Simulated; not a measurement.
The following input was run with an electronic-structure code.

```yaml
crystal:
  lattice:
    - [0.0, 4.2415073379, 4.2415073379]
    - [4.2415073379, 0.0, 4.2415073379]
    - [4.2415073379, 4.2415073379, 0.0]
  atoms:
    - { symbol: K, position: [0.25, 0.25, 0.25] }
    - { symbol: K, position: [0.75, 0.75, 0.75] }
    - { symbol: Na, position: [0.5, 0.5, 0.5] }
    - { symbol: Mo, position: [0.0, 0.0, 0.0], spin: 1.86 }
    - { symbol: F, position: [0.758955448, 0.241044552, 0.241044552] }
    - { symbol: F, position: [0.241044552, 0.758955448, 0.241044552] }
    - { symbol: F, position: [0.241044552, 0.758955448, 0.758955448] }
    - { symbol: F, position: [0.758955448, 0.241044552, 0.758955448] }
    - { symbol: F, position: [0.241044552, 0.241044552, 0.758955448] }
    - { symbol: F, position: [0.758955448, 0.758955448, 0.241044552] }
basis:
  ecutwfc: 500
kpoints:
  mp_grid: { grid: [6, 6, 6] }
  band_path:
    path:
      - [[0.0, 0.0, 0.0], [0.5, 0.0, 0.5], [0.625, 0.25, 0.625]]
      - [[0.375, 0.375, 0.75], [0.0, 0.0, 0.0], [0.5, 0.5, 0.5], [0.5, 0.25, 0.75], [0.5, 0.0, 0.5]]
    npoints: 14
hamiltonian:
  xc: r2scan
scf:
  occupations: { method: gaussian, width: 0.02 }
  n_extra_bands: 25
output:
  forces: true
  stress: true
  eigenvalues: true
  populations: true
  dos: { projected: true, de: 0.02, nscf_kmesh: { grid: [9, 9, 9] } }
  bader: true
  write_density: true
  write_potential: true
  elf: true
  volumetric_format: npy
magnetization:
  spin_polarized: true
checkpoint:
  read: start.run
  write: ck
  compress: false
  write_wavefunctions: false
  write_every: 100000
```

Run as
```bash
dft run input.yaml --threads 2 --pin off --max-ram 5120MiB --backend cpu --events-out ev --progress --plain --runs-dir out
```

Theory: DFT r2SCAN, scalar-relativistic, plane waves, PAW.

Part of what the program printed, abridged:

```
Warning: checkpoint.read: spin seed differs: saved 4561f2ccae54…, current fe9708fe70d5…; the loaded state replaces the seed-built initial guess (but the starting_ns of a DFT+U solve that opens without the state's occupation matrices), so the run may converge into the producing seed's basin, or, where the symmetry group that follows from this deck's starting moments and starting_ns does not hold the saved magnetisation, lose that magnetisation at its first build. Where atoms have moved since the state was saved, this difference can also decide whether moments are moved with them. A self-consistent run of this deck without the state starts from its starting moments and, under a DFT+U term, its ...
scf.n_extra_bands = 25 over 42 filled bands (N_el = 83.0): the run solves 67 bands
Pseudopotentials: kind: paw
Pseudopotential: K, paw, valence charge 9, recommended cutoff 500 eV (meta_gga)
Pseudopotential: Na, paw, valence charge 9, recommended cutoff 500 eV (meta_gga)
Pseudopotential: Mo, paw, valence charge 14, recommended cutoff 500 eV (meta_gga)
Pseudopotential: F, paw, valence charge 7, recommended cutoff 500 eV (meta_gga)
Functional definition: r2SCAN
Crystal: 10 atoms, lattice volume = 152.613 Å³
Basis set: ecut = 500 eV, 3839 PW (Γ), exchange–correlation on 180×180×180 points (64 copies of the dense FFT grid, shifted against one another)
Bands: 67, of which v1, the nominal top of the filled ones, is band 42 counted from 1 (41 counted from 0)
Symmetry: 48 space group operations
Space group: Fm-3m (ITA 225), of the structure as read, at distance tolerance 5.3e-5 Å
Magnetic group: BNS 225.116 (UNI 1618), of the structure as read, at distance tolerance 5.3e-5 Å
k-points: 16 of 216
Initial density: read from a saved state, or passed on in memory by an earlier SCF of this step, an earlier step, the calling program or the single point that the run made first
Stability of the state it starts from, as read at its close in the collinear treatment: not read, because the mixer in use, unlike msr1, does not test its closes by its own steps (another_mixer); its run was given moments
Starting moments: Σ|m| = 1.86 μB on 1 of 10 sites; this step starts from the density that it was given
Initial wavefunctions: pseudopotential atomic-orbital guess
Functional: x = r2scan, c = r2scan; τ floored in thin density (d = 2e-4 eV/Å³)
SCF iter   1: F=—  HF=-14411.577738 eV  |F-HF|=—  |Δ(HF+E_count)|=         —  Δρ=4.34e-7 (↑4.26e-7 ↓4.34e-7) dr2=5.60e-11  dr2_τ=1.03e-10  dr2_m=2.35e-10  M=3.000 μB ∫|m|=3.084 μB  β_m=1.20  ethr=1.08e-7  ⟨swp⟩=6.1  Hψ=15905  notcnv=0  defer=1
spin=Collinear: Resta preconditioning applied to the charge; magnetization (m = ρ↑ − ρ↓) channel mixes plain (no charge-response kernel on spin).
SCF iter   2: F=-14411.577737 eV  HF=-14411.577737 eV  |F-HF|=2.58e-10  |Δ(HF+E_count)|=   1.08e-6  Δρ=4.30e-7 (↑4.25e-7 ↓4.30e-7) dr2=1.96e-11  dr2_τ=8.53e-11  dr2_m=2.42e-10  M=3.000 μB ∫|m|=3.084 μB  ethr=1.00e-12  ⟨swp⟩=11.3  Hψ=12491  notcnv=0
SCF 1 converged in 2 iterations: F = -14411.577737 eV  dr2 = 1.96e-11
this state was not tested for a lower state beside it, because the mixer in use, unlike msr1, does not test its closes by its own steps (another_mixer; see scf.mixing.algorithm and scf.lower_state_search)
SCF converged after 2 iterations
Magnetization: 3.0000 μB (43.0000 up, 40.0000 down)
Absolute magnetization: 3.0897 μB (∫|ρ↑−ρ↓|, with the PAW one-centre terms)
Spin contamination: 0.0062 ħ² per cell (⟨S²⟩ above its minimum at these occupations)
Per-site moments (μB) at R_I (Å): [(0.00016225, 1.23756624), (0.00016225, 1.23756624), (-0.00050293, 0.90614818), (1.68736810, 0.84347359), (0.04517714, 0.84347359), (0.04517714, 0.84347359), (0.04517714, 0.84347359), (0.04517714, 0.84347359), (0.04517714, 0.84347359), (0.04517714, 0.84347359)]
Free energy (F): -14411.577737 eV
Harris-Foulkes:  -14411.577737 eV  (|F-HF|=2.58e-10)
Internal energy: -14411.577737 eV  (E = F + TS)
E sigma→0 (E₀):  -14411.577737 eV
Fermi energy:    7.544785 eV
--- Per-component energies (eV) ---
  E_band       = -888.372256
  E_kinetic    = 2320.577966
  E_local      = -7446.951715  (includes V_loc(G=0)·N_el)
  E_nonlocal   = 724.005811
  E_hartree    = 2733.432624
  E_xc         = -960.828119
  E_vxc        = -1384.169160  (∫ρ·V_xc dr)
  E_paw        = -6279.788138  (= ΣΔE_a)
  E_vpaw       = -664.725825  (= ΣTr[D̂ρ^β])
  E_aug_tail   = 0.006157  (compensation charges beyond the density's cutoff)
  E_vtau       = 96.019087  (kinetic-family band-sum trace: ∫τ·v_τ [+ j·A + Jᵃ·Aᵃ] dr)
  E_ewald      = -5501.204132
  E_core_change = -0.828190  (= ΣΔE_core)
  E_smearing   =  0.000000  (= −TS)
--- Forces (eV/Å), atoms counted from 1 ---
  atom   1  K      0.00000000     0.00000000     0.00000000
  atom   2  K      0.00000000     0.00000000     0.00000000
  atom   3  Na     0.00000000     0.00000000     0.00000000
  atom   4  Mo     0.00000000     0.00000000     0.00000000
  atom   5  F     -0.00273493     0.00000000     0.00000000
  atom   6  F      0.00000000    -0.00273493     0.00000000
  atom   7  F      0.00273493     0.00000000     0.00000000
  atom   8  F      0.00000000     0.00273493     0.00000000
  atom   9  F      0.00000000     0.00000000    -0.00273493
  atom  10  F      0.00000000     0.00000000     0.00273493
--- Stress (GPa, compression-positive) ---
       -0.034518       0.000000       0.000000
        0.000000      -0.034518       0.000000
        0.000000       0.000000      -0.034518
  P = ⅓ Tr σ = -0.0345 GPa (-0.345 kbar)
--- Band table (eV; the first three rows and the last of 32) ---
  k-point 0 ↑: bands = ["-57.6995", "-46.7437", "-31.3150", "-31.3150", "-31.3150", "-25.4006", "-25.3783", "-19.3957", "-19.1546", "-19.1546", "-19.0520", "-19.0520", "-19.0520", "-17.0779", "-17.0779", "-17.0779", "-8.2001", "-8.2001", "-8.2001", "-8.1004", "-8.1004", "-8.1004", "-1.1441", "-0.7505", "-0.7505", "-0.5643", "-0.5643", "-0.5643", "-0.0025", "-0.0025", "-0.0025", "0.8563", "0.8563", "0.8563", "1.0805", "1.0805", "1.0805", "1.3588", "1.3588", "1.3588", "5.8508", "5.8508", "5.8508", "9.0975", "10.2619", "10.2619", "12.2313", "12.2313", "12.6427", "12.6427", "12.6427", "14.6044", "14.6044", "14.6044", "14.9957", "15.6559", "15.6559", "16.1081", "16.1081", "16.1081", "17.5114", "1 ...
  k-point 1 ↑: bands = ["-57.6995", "-46.7437", "-31.3151", "-31.3150", "-31.3150", "-25.3986", "-25.3794", "-19.3989", "-19.2006", "-19.2006", "-19.0489", "-19.0026", "-19.0026", "-17.0838", "-17.0818", "-17.0818", "-8.1894", "-8.1894", "-8.1777", "-8.1030", "-8.1030", "-8.0931", "-1.0643", "-0.7896", "-0.7896", "-0.5769", "-0.5294", "-0.5294", "-0.0570", "0.0773", "0.0773", "0.7894", "0.7894", "0.8847", "0.9230", "1.0567", "1.0567", "1.3052", "1.3052", "1.3277", "5.8695", "5.8775", "5.8775", "9.4030", "10.2435", "10.2435", "12.3640", "12.3640", "12.6353", "12.8388", "12.8388", "14.4340", "14.5865", "14.5865", "14.8298", "15.1099", "15.1099", "16.3245", "16.6339", "16.6339", "17.3349", "17. ...
  k-point 2 ↑: bands = ["-57.6995", "-46.7437", "-31.3153", "-31.3150", "-31.3150", "-25.3936", "-25.3827", "-19.4053", "-19.2539", "-19.2539", "-19.0427", "-18.9423", "-18.9423", "-17.0956", "-17.0897", "-17.0897", "-8.1631", "-8.1631", "-8.1287", "-8.1130", "-8.1130", "-8.0819", "-0.8989", "-0.8559", "-0.8559", "-0.5451", "-0.4399", "-0.4399", "-0.1788", "0.2272", "0.2272", "0.5675", "0.6413", "0.6413", "0.9585", "1.0238", "1.0238", "1.1788", "1.1788", "1.2484", "5.9044", "5.9282", "5.9282", "10.2045", "10.2100", "10.2100", "12.2446", "12.7443", "12.7443", "13.2485", "13.2485", "14.3551", "14.3551", "14.3778", "14.5290", "14.6049", "14.6049", "16.6064", "16.9366", "17.1758", "17.1758", "17 ...
  k-point 15 ↓: bands = ["-55.6198", "-46.7445", "-28.9665", "-28.9663", "-28.9661", "-25.3893", "-25.3860", "-19.2631", "-19.1492", "-19.1110", "-18.9329", "-18.9303", "-18.8412", "-17.0872", "-17.0703", "-17.0701", "-8.1449", "-8.1350", "-8.1272", "-8.0983", "-8.0745", "-8.0634", "-1.0989", "-0.6877", "-0.4504", "-0.3046", "-0.0261", "0.2211", "0.2447", "0.2469", "0.3672", "0.6559", "0.7616", "0.8354", "0.8461", "0.9796", "0.9933", "1.0076", "1.2039", "1.4193", "9.1406", "9.1939", "9.2209", "10.7286", "11.2907", "11.9111", "12.6246", "12.6778", "13.1623", "13.3381", "13.7023", "14.2947", "14.4768", "14.5765", "14.6250", "14.7502", "14.9284", "15.8130", "15.8593", "16.7940", "18.3447", "18. ...
--- Löwdin populations: 10 sites ---
  site symbol q [e]    m [muB]
     0      K      8.1500     0.0080
     1      K      8.1500     0.0080
     2     Na      8.1978    -0.0002
     3     Mo     12.5053     2.6592
     4      F      7.6187     0.0453
     5      F      7.6187     0.0453
     6      F      7.6187     0.0453
     7      F      7.6187     0.0453
     8      F      7.6187     0.0453
     9      F      7.6187     0.0453
  spilling = 0.003433 (of n_electrons = 83.000000)
--- Bader charges: 10 sites ---
  site symbol charge [e]  shift [e]    m [muB]
     0      K      0.9087     0.0000     0.0015
     1      K      0.9087     0.0000     0.0015
     2     Na      0.9005     0.0005    -0.0002
     3     Mo      2.0705     0.0012     2.5677
     4      F     -0.7981     0.0001     0.0716
     5      F     -0.7981     0.0001     0.0716
     6      F     -0.7981     0.0001     0.0716
     7      F     -0.7981     0.0001     0.0716
     8      F     -0.7981     0.0001     0.0716
     9      F     -0.7981     0.0001     0.0716
  estimated error of the sums over rays = 2.1e-4 e
```

The calculation finished and met its thresholds.

The run starts from the saved density of an earlier one, so iterations and time are fewer than from atoms.

The state reached may not be the lowest one.

Time and hardware: the run behind this (10 atoms in its input, 2 SCF iterations) took 3.6 min (wall time) on 2 threads (processor not recorded). The program was a development build.
